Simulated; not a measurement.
A run of the program:

run.py

```python
import json

import ase.io
import numpy as np
import spglib
from ase.calculators.calculator import CalculationFailed, Calculator
from ase.stress import full_3x3_to_voigt_6_stress
from ase.units import GPa

import dft as az

class DftCalculator(Calculator):
    implemented_properties = ["energy", "free_energy", "forces", "stress", "magmom"]

    def calculate(self, atoms, properties, system_changes):
        super().calculate(atoms, properties, system_changes)
        structure = atoms.copy()
        structure.set_constraint()
        structure.set_momenta(None)
        structure.set_masses(None)
        outcome = (
            az.Crystal.from_ase(structure)
            .calculation()
            .basis(xc_grid=2)
            .kpoints(7, 7, 7)
            .functional("pbe")
            .pseudopotentials(kind="nc", accuracy="standard")
            .scf(tolerance=2e-10)
            .occupations(method="fixed")
            .forces()
            .stress()
            .run(threads=2)
        )
        if not outcome.report["converged"]:
            raise CalculationFailed("SCF not converged")
        report = outcome.report
        self.results = {
            "free_energy": report["lagrangian_ev"],
            "energy": report["lagrangian_ev"],
            "forces": np.array(report["forces_ev_ang"]),
            "stress": -GPa * full_3x3_to_voigt_6_stress(report["stress_gpa"]),
            "magmom": report["magnetization_mub"],
        }

np.set_printoptions(precision=5, suppress=True, linewidth=110)
atoms = ase.io.read("SnS.cif")
cell, frac, numbers = spglib.find_primitive((atoms.cell[:], atoms.get_scaled_positions(), atoms.numbers), symprec=1e-5)
atoms = ase.Atoms(numbers, cell=cell, scaled_positions=frac, pbc=True)
atoms.calc = DftCalculator()
cell = atoms.cell[:].copy()
pairs = [(0, 0), (1, 1), (2, 2), (1, 2), (0, 2), (0, 1)]
C = np.zeros((6, 6))
for j, (a, b) in enumerate(pairs):
    stress = []
    for e in (0.003, -0.003):
        strain = np.eye(3)
        strain[a, b] += e if a == b else e / 2
        strain[b, a] = strain[a, b]
        atoms.set_cell(cell @ strain, scale_atoms=True)
        stress.append(atoms.get_stress())
    C[:, j] = (stress[0] - stress[1]) / (2 * 0.003) / GPa
print("clamped-ion stress-strain coefficients (GPa, Voigt)", C.round(1), sep="\n")
print(f"Voigt bulk modulus {(C[:3, :3].sum()) / 9:.1f} GPa")
json.dump({"C": C.tolist()}, open("results.json", "w"))
```

File SnS.cif:

```cif
data_SnS
_cell_length_a 5.80000000
_cell_length_b 5.80000000
_cell_length_c 5.80000000
_cell_angle_alpha 90.00000000
_cell_angle_beta 90.00000000
_cell_angle_gamma 90.00000000
_space_group_name_H-M_alt 'Fm-3m'
_space_group_name_Hall '-F 4 2 3'
_space_group_IT_number 225
loop_
_space_group_symop_operation_xyz
'x,y,z'
'-x,-y,-z'
'-y,x,z'
'y,-x,-z'
'-x,-y,z'
'x,y,-z'
'y,-x,z'
'-y,x,-z'
'x,-y,-z'
'-x,y,z'
'-y,-x,-z'
'y,x,z'
'-x,y,-z'
'x,-y,z'
'y,x,-z'
'-y,-x,z'
'z,x,y'
'-z,-x,-y'
'z,-y,x'
'-z,y,-x'
'z,-x,-y'
'-z,x,y'
'z,y,-x'
'-z,-y,x'
'-z,x,-y'
'z,-x,y'
'-z,-y,-x'
'z,y,x'
'-z,-x,y'
'z,x,-y'
'-z,y,x'
'z,-y,-x'
'y,z,x'
'-y,-z,-x'
'x,z,-y'
'-x,-z,y'
'-y,z,-x'
'y,-z,x'
'-x,z,y'
'x,-z,-y'
'-y,-z,x'
'y,z,-x'
'-x,-z,-y'
'x,z,y'
'y,-z,-x'
'-y,z,x'
'x,-z,y'
'-x,z,-y'
'x,y+1/2,z+1/2'
'-x,-y+1/2,-z+1/2'
'-y,x+1/2,z+1/2'
'y,-x+1/2,-z+1/2'
'-x,-y+1/2,z+1/2'
'x,y+1/2,-z+1/2'
'y,-x+1/2,z+1/2'
'-y,x+1/2,-z+1/2'
'x,-y+1/2,-z+1/2'
'-x,y+1/2,z+1/2'
'-y,-x+1/2,-z+1/2'
'y,x+1/2,z+1/2'
'-x,y+1/2,-z+1/2'
[... 41 lines left out ...]
'y+1/2,-x,z+1/2'
'-y+1/2,x,-z+1/2'
'x+1/2,-y,-z+1/2'
'-x+1/2,y,z+1/2'
'-y+1/2,-x,-z+1/2'
'y+1/2,x,z+1/2'
'-x+1/2,y,-z+1/2'
'x+1/2,-y,z+1/2'
'y+1/2,x,-z+1/2'
'-y+1/2,-x,z+1/2'
'z+1/2,x,y+1/2'
'-z+1/2,-x,-y+1/2'
'z+1/2,-y,x+1/2'
'-z+1/2,y,-x+1/2'
'z+1/2,-x,-y+1/2'
'-z+1/2,x,y+1/2'
'z+1/2,y,-x+1/2'
'-z+1/2,-y,x+1/2'
'-z+1/2,x,-y+1/2'
'z+1/2,-x,y+1/2'
'-z+1/2,-y,-x+1/2'
'z+1/2,y,x+1/2'
'-z+1/2,-x,y+1/2'
'z+1/2,x,-y+1/2'
'-z+1/2,y,x+1/2'
'z+1/2,-y,-x+1/2'
'y+1/2,z,x+1/2'
'-y+1/2,-z,-x+1/2'
'x+1/2,z,-y+1/2'
'-x+1/2,-z,y+1/2'
'-y+1/2,z,-x+1/2'
'y+1/2,-z,x+1/2'
'-x+1/2,z,y+1/2'
'x+1/2,-z,-y+1/2'
'-y+1/2,-z,x+1/2'
'y+1/2,z,-x+1/2'
'-x+1/2,-z,-y+1/2'
'x+1/2,z,y+1/2'
'y+1/2,-z,-x+1/2'
'-y+1/2,z,x+1/2'
'x+1/2,-z,y+1/2'
'-x+1/2,z,-y+1/2'
'x+1/2,y+1/2,z'
'-x+1/2,-y+1/2,-z'
'-y+1/2,x+1/2,z'
'y+1/2,-x+1/2,-z'
'-x+1/2,-y+1/2,z'
'x+1/2,y+1/2,-z'
'y+1/2,-x+1/2,z'
'-y+1/2,x+1/2,-z'
'x+1/2,-y+1/2,-z'
'-x+1/2,y+1/2,z'
'-y+1/2,-x+1/2,-z'
'y+1/2,x+1/2,z'
'-x+1/2,y+1/2,-z'
'x+1/2,-y+1/2,z'
'y+1/2,x+1/2,-z'
'-y+1/2,-x+1/2,z'
'z+1/2,x+1/2,y'
'-z+1/2,-x+1/2,-y'
'z+1/2,-y+1/2,x'
'-z+1/2,y+1/2,-x'
'z+1/2,-x+1/2,-y'
'-z+1/2,x+1/2,y'
'z+1/2,y+1/2,-x'
'-z+1/2,-y+1/2,x'
'-z+1/2,x+1/2,-y'
'z+1/2,-x+1/2,y'
'-z+1/2,-y+1/2,-x'
'z+1/2,y+1/2,x'
'-z+1/2,-x+1/2,y'
'z+1/2,x+1/2,-y'
'-z+1/2,y+1/2,x'
'z+1/2,-y+1/2,-x'
'y+1/2,z+1/2,x'
'-y+1/2,-z+1/2,-x'
'x+1/2,z+1/2,-y'
'-x+1/2,-z+1/2,y'
'-y+1/2,z+1/2,-x'
'y+1/2,-z+1/2,x'
'-x+1/2,z+1/2,y'
'x+1/2,-z+1/2,-y'
'-y+1/2,-z+1/2,x'
'y+1/2,z+1/2,-x'
'-x+1/2,-z+1/2,-y'
'x+1/2,z+1/2,y'
'y+1/2,-z+1/2,-x'
'-y+1/2,z+1/2,x'
'x+1/2,-z+1/2,y'
'-x+1/2,z+1/2,-y'
loop_
_atom_site_label
_atom_site_type_symbol
_atom_site_symmetry_multiplicity
_atom_site_Wyckoff_symbol
_atom_site_fract_x
_atom_site_fract_y
_atom_site_fract_z
_atom_site_occupancy
Sn1 Sn 4 b 0.5000000000 0.0000000000 0.0000000000 1
S1 S 4 a 0.0000000000 0.0000000000 0.0000000000 1
```

Potentials or basis: PseudoDojo standard.

Command:

```console
$ python run.py
```

Hardware: 2 threads of Arm Neoverse V2 (shared host).

Question: Estimate the wall time of this run.

Answer: It took 28 s on 2 threads of Arm Neoverse V2 (shared host), peak memory 0.54 GiB. Counts: scf iterations 96, plane waves 3479, k points 40, bands 14, engine runs 12, ion steps 12.
